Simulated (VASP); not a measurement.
Write the native input for VASP 6.6.1 that does the following.

| Property | Result |
| --- | --- |
| Task | relaxation of cell and atoms |
| Functional | PBE |
| Potentials or basis | VASP PAW PBE potentials, release 64 (Ba_sv, Ce, O) |
| Cutoff | 600 eV |
| k mesh | 4 × 4 × 4 |
| Occupations | fermi-dirac, width 0.1 eV |
| Spin | no spin polarisation |
| Dipole correction | no |
| Further INCAR settings | ALGO = Fast; EDIFF = 1e-06; IBRION = 2; EDIFFG = -0.01; NSW = 60; ISIF = 3 |

The structure of BaCeO3 lies in POSCAR:

```
BaCeO3
1.0
    4.3448740000      0.0000000000      0.0000000000
    0.0000000000      4.3448740000      0.0000000000
    0.0000000000      0.0000000000      4.3448740000
Ba Ce O
1 1 3
Direct
    0.0000000000      0.0000000000      0.0000000000
    0.5000000000      0.5000000000      0.5000000000
    0.5000000000      0.5000000000      0.0000000000
    0.0000000000      0.5000000000      0.5000000000
    0.5000000000      0.0000000000      0.5000000000
```

These files were run (other wordings do the same):

INCAR

```
PREC = Accurate ; ENCUT = 600
EDIFF = 1E-6 ; ISMEAR = -1
SIGMA = 0.1 ; LREAL = False
LASPH = True ; NELM = 100
ALGO = Fast ; ISIF = 3
LWAVE = False ; LCHARG = False
GGA = PE ; IBRION = 2
NSW = 60 ; EDIFFG = -0.01
```

KPOINTS

```
regular mesh
0
Gamma
  4 4 4
```

Potentials or basis: VASP PAW PBE potentials, release 64 (Ba_sv, Ce, O).

Launch:

```console
$ cat potpaw_PBE.64/Ba_sv/POTCAR potpaw_PBE.64/Ce/POTCAR potpaw_PBE.64/O/POTCAR > POTCAR
$ mpirun -np 1 vasp_std > vasp.out
```

Results of the run:

| Property | Result |
| --- | --- |
| Relaxed volume | 17.89 Å³/atom |
| Relaxed cell | a = 4.472 Å, b = 4.472 Å, c = 4.472 Å, α = 90.00°, β = 90.00°, γ = 90.00° |
| Space group after relaxing (to 0.05 Å) | Pm-3m (No. 221) |
| Energy gained by relaxing | 50.3 meV/atom |
| Ionic steps | 7 |
| Pressure after relaxing | 0.1 GPa |
| Band gap on the k mesh | 2.25 eV, indirect (least direct gap 2.32 eV) |

Caveat: spin-orbit coupling is left out, which moves the levels of the heavy elements; without U or exact exchange the f levels are misplaced, which can shift volumes.

It took 4.2 min on 1 thread of Intel(R) Xeon(R) Platinum 8488C (Sapphire Rapids), on a shared host, peak memory 0.24 GiB.
